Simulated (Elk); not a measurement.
# Si under changes of volume

One of the cells (20.568 Å³/atom); the others are scaled copies at fixed shape and fractional positions:

```xyz
2
Lattice="0.0000 2.7399 2.7399 2.7399 0.0000 2.7399 2.7399 2.7399 0.0000" Properties=species:S:1:pos:R:3 pbc="T T T"
Si    2.7399    2.7399    2.7399
Si    4.1098    4.1098    4.1098
```

```yaml
Program: Elk 11.2.3 (patched build)
Functional: PBE
Potentials_or_basis: APW+lo converged
rgkmax: 10
k_mesh: 8 × 8 × 8
Occupations: fermi-dirac, width 0.05 eV
Spin: no spin polarisation
```

```csv
volume (Å³/atom),energy over the lowest point (meV/atom),gap on the mesh (eV)
18.955,?,?
19.358,18.11,0.56
19.761,6.97,0.59
20.568,0.00,0.66
20.971,3.18,0.69
21.375,10.23,0.72
```

Problem. What does the run at 18.955 Å³/atom give?

Solution. Energy over the lowest point 35.11 meV/atom; gap on the mesh 0.52 eV.

Worked out: A Birch-Murnaghan fit of order 3 (a polynomial in V^(-2/3)) to the other rows has its minimum at 20.46 Å³/atom with B0 = V·E''(V) = 89 GPa and B' = 4.3. It gives 35.12 meV/atom at 18.955 Å³/atom, against the run's 35.11. A straight line through the other rows of the gap, of slope 1.64 eV per unit of ln V, extrapolates to 0.52 eV, against the run's 0.52.

Energies are extrapolated to zero smearing.

Caveats: some core charge leaks from the spheres.

A mesh can miss the band edges.

Time and hardware: 6 timed runs behind this (PBE equation of state; inputs of 2 atoms) needed 12 to 15 s of wall time each (median 13 s), on 4 threads of Intel Xeon 6975P-C (Granite Rapids). Launch command: `OMP_NUM_THREADS=4 elk`. The hosts were shared with other jobs, which can slow a run.
